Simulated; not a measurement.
**Two states of NaFeO2**

```
CELL_PARAMETERS angstrom
5.54340 0.00000 0.00000
9.47019 5.76476 0.00000
4.73510 1.32786 2.55830
ATOMIC_POSITIONS crystal
Na 0.00000 0.00000 0.00000
Na 0.00000 0.50000 0.00000
Fe 0.50000 0.25000 0.50000
Fe 0.50000 0.75000 0.50000
O 0.22200 0.11100 0.22200
O 0.22200 0.61100 0.22200
O 0.77800 0.38900 0.77800
O 0.77800 0.88900 0.77800
```

Single point with PBE, with U_eff = 4.79 eV on Fe d, U_eff = 5.06 eV on O p (all-electron-ortho-atomic projectors). Cutoff 420 eV, PAW datasets, 7×4×7 Γ-centred k mesh, fermi-dirac filling (width 0.0144 eV).

State A: Fe3 up, Fe4 up (collinear spin). State B: Fe3 up, Fe4 down (collinear spin).

Q: Which state is lower, and how do they differ?

A: State B is lower by 1.7 meV an atom at zero smearing.

```json
{"state": "A", "free energy (meV/atom)": "1.7", "largest moment in a small sphere (μB)": "4.01", "net moment (μB/cell)": "10.00", "gap on mesh (eV)": "2.55", "pressure (GPa)": "28.5", "largest force (eV/Å)": "4.63"}
{"state": "B", "free energy (meV/atom)": "0.0", "largest moment in a small sphere (μB)": "3.99", "net moment (μB/cell)": "0.00", "gap on mesh (eV)": "2.67", "pressure (GPa)": "27.8", "largest force (eV/Å)": "4.46"}
```

Origin: a database entry at a rescaled volume. Caveats: forces this large suggest misplaced atoms in the database entry; atoms or cell far from equilibrium; gaps of Fe, Co and Ni magnets come out low on these datasets; an odd or shifted mesh can miss the band edges, so this level's true gap may be smaller.

Of two timed runs behind this (inputs of 8 atoms), the shorter needed 2 min of wall time and the longer 4.2 min, on one thread (processor not recorded). The program was a development build.
